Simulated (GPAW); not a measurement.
# BaFeO3 (Pm-3m) in GPAW: reference runs

How does BaFeO3 come out in PBE? The cell is run as given.

Program: GPAW 26.7.0. These are calculated values, not measurements. Logs are shortened: lines on timing, memory, paths and dates and some standing lists are left out, and cuts for length are marked. The log counts tension as positive stress, the text compression.

### Step 1. Starting point

It takes space group Pm-3m (No. 221, cubic). Conventional cell: a = 4.020 Å, b = 4.020 Å, c = 4.020 Å, α = 90.00°, β = 90.00°, γ = 90.00°. Around Ba (site symmetry m-3m) lie 12 O at 2.84 Å. Around Fe (site symmetry m-3m) lie 6 O at 2.01 Å. O (site symmetry 4/mmm) is surrounded by 2 Fe at 2.01 Å.

### Step 2. Single point, PBE, collinear spin, ferromagnetic start

Input file run.py:

```python
from ase import Atoms
from ase.dft.bandgap import bandgap
from ase.io import write
from ase.units import GPa
from gpaw import GPAW, PW

atoms = Atoms(['Ba', 'Fe', 'O', 'O', 'O'],
              cell=[[4.02, 0.0, 0.0],
                    [0.0, 4.02, 0.0],
                    [0.0, 0.0, 4.02]],
              scaled_positions=[[0.0, 0.0, 0.0],
                                [0.5, 0.5, 0.5],
                                [0.5, 0.0, 0.5],
                                [0.0, 0.5, 0.5],
                                [0.5, 0.5, 0.0]],
              pbc=True)
atoms.set_initial_magnetic_moments([0.0, 3.0, 0.0, 0.0, 0.0])

calc = GPAW(mode=PW(800),
            xc='PBE',
            kpts={'size': (7, 7, 7), 'gamma': True},
            occupations={'name': 'fermi-dirac', 'width': 0.05},
            nbands=33,
            convergence={'density': 1e-05, 'energy': 1e-05},
            maxiter=150,
            txt='gpaw.txt')
atoms.calc = calc
energy = atoms.get_potential_energy()
forces = atoms.get_forces()
stress = atoms.get_stress()
calc.write('gs.gpw')
write('result.traj', atoms)
print(f'Energy: {energy:.6f} eV')
print('Forces (eV/A):')
print(forces.round(4))
print('Stress (GPa):', (stress / GPa).round(3))
print('Moments:', calc.get_magnetic_moments().round(3))
print('Fermi level:', round(calc.get_fermi_level(), 4), 'eV')
print(f'Gap: {bandgap(calc)[0]:.4f} eV, direct: {bandgap(calc, direct=True)[0]:.4f} eV')
```

Potentials or basis: GPAW PAW data sets (gpaw-data 1.2.1), pw.

Command:

```
$ OMP_NUM_THREADS=1 python run.py
```

gpaw.txt:

```text
__  _  _
 | _ |_)|_||  |
 |__||  | ||/\| - 26.7.0

Input parameters:
  mode=PW(ecut=800.0),
  convergence={'density': 1e-05, 'energy': 1e-05},
  kpts=MonkhorstPack(size=(7, 7, 7), gamma=True),
  maxiter=150,
  nbands=33,
  occupations=Occupations(name='fermi-dirac', width=0.05),
  xc=XC(name='PBE')

Diagonalizing LCAO Hamiltonian
Converting LCAO to pw mode
   .---------.
  /|         |
 * |         |
 | |         |
 |O|   Fe    |
 | .--O------.
 |/    O    /
 Ba--------*

Atoms  # Å, Bohr magnetons
|   | symbol |        x |        y |        z |    initial magnetic moments |
|---|--------|----------|----------|----------|-----------------------------|
| 0 |     Ba | 0.000000 | 0.000000 | 0.000000 | ( 0.0000,  0.0000,  0.0000) |
| 1 |     Fe | 2.010000 | 2.010000 | 2.010000 | ( 0.0000,  0.0000,  3.0000) |
| 2 |      O | 2.010000 | 0.000000 | 2.010000 | ( 0.0000,  0.0000,  0.0000) |
| 3 |      O | 0.000000 | 2.010000 | 2.010000 | ( 0.0000,  0.0000,  0.0000) |
| 4 |      O | 2.010000 | 2.010000 | 0.000000 | ( 0.0000,  0.0000,  0.0000) |

Unit cell  # Å
| periodic |        x |        y |        z |  lengths |    angles |
|----------|----------|----------|----------|----------|-----------|
|      yes | 4.020000 | 0.000000 | 0.000000 | 4.020000 | 90.000000 |
|      yes | 0.000000 | 4.020000 | 0.000000 | 4.020000 | 90.000000 |
|      yes | 0.000000 | 0.000000 | 4.020000 | 4.020000 | 90.000000 |

Number of symmetries: 48
Symmetry operations  # r_c * U_cc + t_c -> r_c
|    | kind |            matrix            |
|----|------|------------------------------|
|  0 |  E   |  1, 0, 0,  0, 1, 0,  0, 0, 1 |
|  1 |  σ   |  1, 0, 0,  0, 1, 0,  0, 0,-1 |
|  2 |  σ   |  1, 0, 0,  0, 0, 1,  0, 1, 0 |
|  3 |  C4  |  1, 0, 0,  0, 0, 1,  0,-1, 0 |
|  4 |  C4  |  1, 0, 0,  0, 0,-1,  0, 1, 0 |
|  5 |  σ   |  1, 0, 0,  0, 0,-1,  0,-1, 0 |
|  6 |  σ   |  1, 0, 0,  0,-1, 0,  0, 0, 1 |
|  7 |  C2  |  1, 0, 0,  0,-1, 0,  0, 0,-1 |
|  8 |  σ   |  0, 1, 0,  1, 0, 0,  0, 0, 1 |
|  9 |  C2  |  0, 1, 0,  1, 0, 0,  0, 0,-1 |
| 10 |  C3  |  0, 1, 0,  0, 0, 1,  1, 0, 0 |
| 11 |  S6  |  0, 1, 0,  0, 0, 1, -1, 0, 0 |
| 12 |  S6  |  0, 1, 0,  0, 0,-1,  1, 0, 0 |
| 13 |  C3  |  0, 1, 0,  0, 0,-1, -1, 0, 0 |
| 14 |  C4  |  0, 1, 0, -1, 0, 0,  0, 0, 1 |
| 15 |  S4  |  0, 1, 0, -1, 0, 0,  0, 0,-1 |
| 16 |  C3  |  0, 0, 1,  1, 0, 0,  0, 1, 0 |
| 17 |  S6  |  0, 0, 1,  1, 0, 0,  0,-1, 0 |
| 18 |  σ   |  0, 0, 1,  0, 1, 0,  1, 0, 0 |
| 19 |  C4  |  0, 0, 1,  0, 1, 0, -1, 0, 0 |
| 20 |  C2  |  0, 0, 1,  0,-1, 0,  1, 0, 0 |
| 21 |  S4  |  0, 0, 1,  0,-1, 0, -1, 0, 0 |
| 22 |  S6  |  0, 0, 1, -1, 0, 0,  0, 1, 0 |
| 23 |  C3  |  0, 0, 1, -1, 0, 0,  0,-1, 0 |
| 24 |  S6  |  0, 0,-1,  1, 0, 0,  0, 1, 0 |
| 25 |  C3  |  0, 0,-1,  1, 0, 0,  0,-1, 0 |
| 26 |  C4  |  0, 0,-1,  0, 1, 0,  1, 0, 0 |
| 27 |  σ   |  0, 0,-1,  0, 1, 0, -1, 0, 0 |
| 28 |  S4  |  0, 0,-1,  0,-1, 0,  1, 0, 0 |
| 29 |  C2  |  0, 0,-1,  0,-1, 0, -1, 0, 0 |
| 30 |  C3  |  0, 0,-1, -1, 0, 0,  0, 1, 0 |
| 31 |  S6  |  0, 0,-1, -1, 0, 0,  0,-1, 0 |
| 32 |  C4  |  0,-1, 0,  1, 0, 0,  0, 0, 1 |
| 33 |  S4  |  0,-1, 0,  1, 0, 0,  0, 0,-1 |
| 34 |  S6  |  0,-1, 0,  0, 0, 1,  1, 0, 0 |
| 35 |  C3  |  0,-1, 0,  0, 0, 1, -1, 0, 0 |
| 36 |  C3  |  0,-1, 0,  0, 0,-1,  1, 0, 0 |
| 37 |  S6  |  0,-1, 0,  0, 0,-1, -1, 0, 0 |
| 38 |  σ   |  0,-1, 0, -1, 0, 0,  0, 0, 1 |
| 39 |  C2  |  0,-1, 0, -1, 0, 0,  0, 0,-1 |
| 40 |  σ   | -1, 0, 0,  0, 1, 0,  0, 0, 1 |
| 41 |  C2  | -1, 0, 0,  0, 1, 0,  0, 0,-1 |
| 42 |  C2  | -1, 0, 0,  0, 0, 1,  0, 1, 0 |
| 43 |  S4  | -1, 0, 0,  0, 0, 1,  0,-1, 0 |
| 44 |  S4  | -1, 0, 0,  0, 0,-1,  0, 1, 0 |
| 45 |  C2  | -1, 0, 0,  0, 0,-1,  0,-1, 0 |
| 46 |  C2  | -1, 0, 0,  0,-1, 0,  0, 0, 1 |
| 47 |  i   | -1, 0, 0,  0,-1, 0,  0, 0,-1 |

BZ-sampling:
  Number of BZ points: 343
  Number of IBZ points: 20

  Monkhorst-Pack size: [7, 7, 7]
  Monkhorst-Pack shift: [0, 0, 0]

K-points  # in reciprocal-cell coordinates
|     |                                coordinates |     weight |
|-----|--------------------------------------------|------------|
|   0 | (  0.00000000,   0.00000000,   0.00000000) | 0.00291545 |
|   1 | (  0.14285714,   0.00000000,   0.00000000) | 0.01749271 |
|   2 | (  0.14285714,   0.14285714,   0.00000000) | 0.03498542 |
|   3 | (  0.14285714,   0.14285714,   0.14285714) | 0.02332362 |
|   4 | (  0.28571429,   0.00000000,   0.00000000) | 0.01749271 |
|   5 | (  0.28571429,   0.14285714,   0.00000000) | 0.06997085 |
|   6 | (  0.28571429,   0.14285714,   0.14285714) | 0.06997085 |
|   7 | (  0.28571429,   0.28571429,   0.00000000) | 0.03498542 |
|   8 | (  0.28571429,   0.28571429,   0.14285714) | 0.06997085 |
|   9 | (  0.28571429,   0.28571429,   0.28571429) | 0.02332362 |
| ... |                                            |            |
|  19 | (  0.42857143,   0.42857143,   0.42857143) | 0.02332362 |

Plane wave coefficients: 3362
Cutoff: 800.0 eV

Spin-components: 2 (collinear spins)
Bands:           33
Projectors:      27
Spin-degeneracy: 1
Datatype:        complex128

Parallelization:
  kpt:    1
  domain: 1
  band:   1

Density:
  Valence electrons: 36.0
  Components: 2
  Grid points: [27 27 27]
  Charge: 0.0  # |e|

Potential:
  Grid points: [27 27 27]

species:
  Ba:
    name:    Barium
    Z:       56.0
    valence: 10
    core:    46
    charge:  0.0  # [|e|]
    compensation charges:
      type: gauss
      rc: 0.37  # [Å]
      lmax: 2
    cutoffs:
      filter: 2.06  # [Å]
      core: 2.33  # [Å]
    projectors
    | kind |    occ | energy [eV] | rcut [Å] |
    |------|--------|-------------|----------|
    |   5s |  2.000 |     -33.644 |    1.164 |
    |   6s |  2.000 |      -3.229 |    1.164 |
    |   5p |  6.000 |     -18.744 |    1.164 |
    |    p |        |       0.000 |    1.164 |
    |    d |        |       0.000 |    1.164 |
    |    d |        |      27.211 |    1.164 |

    Using partial waves for Ba as LCAO basis

  Fe:
    name:    Iron
    Z:       26.0
    valence: 8
    core:    18
    charge:  0.0  # [|e|]
    compensation charges:
      type: gauss
      rc: 0.33  # [Å]
      lmax: 2
    cutoffs:
      filter: 2.06  # [Å]
      core: 2.67  # [Å]
    projectors
    | kind |    occ | energy [eV] | rcut [Å] |
    |------|--------|-------------|----------|
    |   4s |  2.000 |      -5.291 |    1.164 |
    |   4p |  0.000 |      -1.326 |    1.058 |
    |   3d |  6.000 |      -7.505 |    1.058 |
    |    s |        |      21.920 |    1.164 |
    |    p |        |      25.885 |    1.058 |
    |    d |        |      19.706 |    1.058 |

    Using partial waves for Fe as LCAO basis

  O:
    name:    Oxygen
    Z:       8.0
    valence: 6
    core:    2
    charge:  0.0  # [|e|]
    compensation charges:
      type: gauss
      rc: 0.21  # [Å]
      lmax: 2
    cutoffs:
      filter: 1.17  # [Å]
      core: 0.83  # [Å]
    projectors
    | kind |    occ | energy [eV] | rcut [Å] |
    |------|--------|-------------|----------|
    |   2s |  2.000 |     -23.961 |    0.688 |
    |   2p |  4.000 |      -9.029 |    0.598 |
    |    s |        |       3.251 |    0.688 |
    |    p |        |      18.182 |    0.598 |
    |    d |        |       0.000 |    0.619 |

    Using partial waves for O as LCAO basis

Reference energy: -262019.854014  # eV

eigensolver:
  PPCG
  Converge bands: occupied
  niter=2

density mixing:
  MSR1-Mixer
  Pratt-step length: 0.05
  Maximum mixing coefficient: 0.75
  Old densities: 10
  SVD Regularization: 0.005
  Good broyden scale: 1.0
  Trust region scale: 1.0
  Backstep threshold: 4.0
  History deletion threshold: 6.0
  Fourier metric: weight=20.0, sigma=0.015

occupation numbers:
  Fermi-Dirac:
    width: 0.0500  # eV

poisson solver:
  ecut: 6400.0  # eV

xc functional:
  name: PBE with 2 nearest neighbor stencil

convergence criteria:
- Maximum integral of absolute [dens]ity change: 1e-05 electrons / valence electron
- Maximum [total energy] change in last 3 cyles: 1e-05 eV / valence electron
- Maximum integral of absolute [eigenst]ate change: 4e-08 eV^2 / valence electron
maximum number of iterations: 150

SCF iterations
|iter     | |      energy | eigst |  dens |  magmom |
|---------|-|-------------|-------|-------|---------|
|iter:   1| |  -40.130456 | +0.25 |       |  +3.0102|
|iter:   2| |  -37.998420 | -1.68 | -0.76 |  +3.0596|
|iter:   3| |  -36.885461 | -0.96 | -0.84 |  +3.3864|
|iter:   4| |  -36.075154 | -1.60 | -0.88 |  +3.3402|
|iter:   5| |  -35.853623 | -2.35 | -1.17 |  +3.5011|
|iter:   6| |  -35.894879 | -2.48 | -1.47 |  +3.8409|
|iter:   7| |  -35.892023 | -4.10 | -2.17 |  +3.8455|
|iter:   8| |  -35.892651 | -4.72 | -2.57 |  +3.8564|
|iter:   9| |  -35.892538 | -5.52 | -2.77 |  +3.8613|
|iter:  10| |  -35.892527c| -6.33 | -3.29 |  +3.8629|
|iter:  11| |  -35.892527c| -7.98c| -4.15 |  +3.8631|
|iter:  12| |  -35.892527c| -8.08c| -4.88 |  +3.8632|
|iter:  13| |  -35.892527c| -9.12c| -5.51c|  +3.8633|

Converged in 13 steps
Energy contributions relative to reference atoms: (reference = -262019.854014)

Energy contributions:
  Kinetic:          22.731883
  Coulomb:         -23.395654
  Zero:              0.774988
  External:          0.000000
  Xc:              -36.001803
  Entropy:          -0.003882
  Spinorbit:         0.000000
  ----------------------------
  Free energy:     -35.894468
  Extrapolated:    -35.892527

dipole moment: (-35.617285, -35.617285, -35.617285)  # |e|*Ang

Total magnetic moment: (0.000000, 0.000000, 3.863289)

Local magnetic moments
|        x |        y |        z |
|----------|----------|----------|
| 0.000000 | 0.000000 | 0.011045 |  # Ba   0
| 0.000000 | 0.000000 | 3.155719 |  # Fe   1
| 0.000000 | 0.000000 | 0.126451 |  # O    2
| 0.000000 | 0.000000 | 0.126451 |  # O    3
| 0.000000 | 0.000000 | 0.126451 |  # O    4

Fermi level: 7.339
Eigenvalues  # (at kpt = [0.000, 0.000, 0.000])
| band index |      eig [eV] | occ [0-1] |      eig [eV] | occ [0-1] |
|------------|---------------|-----------|---------------|-----------|
|          0 |       -17.709 |     1.000 |       -17.693 |     1.000 |
|        ... |               |           |               |           |
|         12 |         3.728 |     1.000 |         6.097 |     1.000 |
|         13 |         4.816 |     1.000 |         6.875 |     1.000 |
|         14 |         4.816 |     1.000 |         6.875 |     1.000 |
|         15 |         5.689 |     1.000 |         6.875 |     1.000 |
|         16 |         5.689 |     1.000 |         7.072 |     0.995 |
|         17 |         5.689 |     1.000 |         7.072 |     0.995 |
[... 8 lines left out ...]
|         26 |        15.128 |     0.000 |        15.281 |     0.000 |
|         27 |        17.484 |     0.000 |        18.263 |     0.000 |
|        ... |               |           |               |           |
|         32 |        25.861 |     0.000 |        26.369 |     0.000 |

No gap
No difference between direct/indirect transitions

Forces  # eV/Ang
|        x |        y |        z |
|----------|----------|----------|
|  0.00000 |  0.00000 |  0.00000 |  # Ba   0
|  0.00000 |  0.00000 | -0.00000 |  # Fe   1
| -0.00000 |  0.00000 | -0.00000 |  # O    2
|  0.00000 | -0.00000 | -0.00000 |  # O    3
| -0.00000 | -0.00000 |  0.00000 |  # O    4

Stress tensor  # eV/Ang^3
|        x |        y |        z |
|----------|----------|----------|
| 0.026577 | 0.000000 | 0.000000 |
| 0.000000 | 0.026577 | 0.000000 |
| 0.000000 | 0.000000 | 0.026577 |

# Writing to gs.gpw (mode='')
```

It took 84 s on 1 thread of Arm Neoverse V2, shared host; peak memory 0.27 GiB.

What came out:

| Property | Result |
| --- | --- |
| Free energy | -35.8945 eV |
| Pressure | -4.3 GPa |
| Band gap on the k mesh | none (metal or under the smearing width) |
| Net moment | 3.86 μB per cell |
| Site moments | Ba +0.01; Fe +3.16; O +0.13 μB |

Caveat: a cell with one magnetic atom can't hold antiferromagnetic order, which such compounds often take; semilocal functionals often make such compounds metallic where correlation or magnetic order opens a gap, which also shifts bond lengths. Spin-orbit coupling is left out, which matters for the levels of Ba.
